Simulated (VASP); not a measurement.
## Mg4H9O8 (a cell with a defect): single point with PBEsol

Mg4H9O8 (a cell with a defect):

```
CELL_PARAMETERS angstrom
-5.44730 0.00000 0.00000
0.00000 -6.29000 0.00000
0.00000 0.00000 4.74000
ATOMIC_POSITIONS crystal
Mg 0.52310 0.24326 0.03178
Mg 0.04243 0.02149 0.94627
Mg 0.50484 0.74658 0.96078
Mg 0.02966 0.49437 0.96529
H 0.25048 0.25775 0.55141
H 0.92248 0.26674 0.39862
H 0.65618 0.03968 0.59303
H 0.32054 0.95584 0.40695
H 0.11044 0.74252 0.56462
H 0.77350 0.64965 0.45490
H 0.63420 0.41789 0.60428
H 0.34545 0.54665 0.39617
H 0.80331 0.87992 0.33001
O 0.21879 0.26038 0.75395
O 0.86712 0.24247 0.20542
O 0.69209 0.00692 0.78946
O 0.34803 0.98896 0.20843
O 0.17328 0.75540 0.75665
O 0.81807 0.73077 0.26907
O 0.70640 0.52206 0.73238
O 0.34880 0.50094 0.19976
```

```yaml
Program: VASP 6.6.1
Task: single point
Functional: PBEsol
Potentials_or_basis: VASP PAW PBE potentials, release 64 (Mg, H, O)
Cutoff: 520 eV
k_mesh: 2 × 2 × 2
Occupations: gaussian, width 0.02 eV
Spin: no spin polarisation
```

```json
{"Largest force": "0.157 eV/Å", "Band gap on the k mesh": "4.02 eV, direct"}
```

Forces on the atoms (eV/Å):
```
Mg   0.017  0.012  0.006
Mg  -0.013 -0.015 -0.017
Mg   0.004 -0.005  0.009
Mg  -0.005 -0.009  0.008
H   -0.027 -0.017 -0.127
H   -0.037 -0.009  0.116
H    0.070 -0.015 -0.139
H    0.038  0.028  0.119
H    0.041  0.033 -0.120
H    0.021  0.074  0.061
H    0.055  0.102 -0.068
H   -0.009 -0.037  0.131
H   -0.074 -0.134  0.020
O    0.028 -0.020  0.115
O    0.058  0.022 -0.131
O   -0.021  0.016  0.131
O   -0.015 -0.032 -0.128
O   -0.056 -0.013  0.117
O   -0.014  0.091 -0.064
O   -0.055 -0.109  0.085
O   -0.008  0.038 -0.124
```

Levels at points of the mesh, in eV from the valence-band top:
| k point | band 30 | band 31 | band 32 | band 33 | band 34 | band 35 |
| --- | --- | --- | --- | --- | --- | --- |
| (0.00, 0.00, 0.00) | -0.46 | -0.11 | 0.00 | 4.02 | 7.37 | 7.82 |
| (0.50, 0.00, 0.00) | -0.42 | -0.22 | -0.05 | 5.71 | 6.17 | 8.05 |
| (0.00, 0.50, 0.00) | -0.69 | -0.36 | -0.19 | 5.47 | 5.85 | 8.34 |
| (0.50, 0.50, 0.00) | -0.53 | -0.41 | -0.24 | 6.46 | 6.90 | 7.14 |
| (0.00, 0.00, 0.50) | -0.46 | -0.24 | -0.16 | 5.74 | 7.18 | 8.02 |
| (0.50, 0.00, 0.50) | -0.51 | -0.47 | -0.31 | 6.46 | 6.88 | 7.84 |
| (0.00, 0.50, 0.50) | -0.62 | -0.43 | -0.31 | 6.39 | 6.89 | 8.14 |
| (0.50, 0.50, 0.50) | -0.61 | -0.50 | -0.40 | 6.72 | 7.24 | 7.71 |

Run time: 100 s on 1 thread of Intel(R) Xeon(R) Platinum 8559C (Emerald Rapids), with other jobs on the host, peak memory 0.26 GiB.

Caveat: the k mesh is coarse (spacing up to 0.66 Å⁻¹), so the values aren't converged; the cell carries a net charge on a neutralising background, which shifts energy and pressure; the cell is charged against a uniform background, so pressure and absolute levels hang on convention; the PAW data sets were made with another functional, which shifts forces and pressure a little. As with any semilocal functional, this PBEsol gap is likely too small.
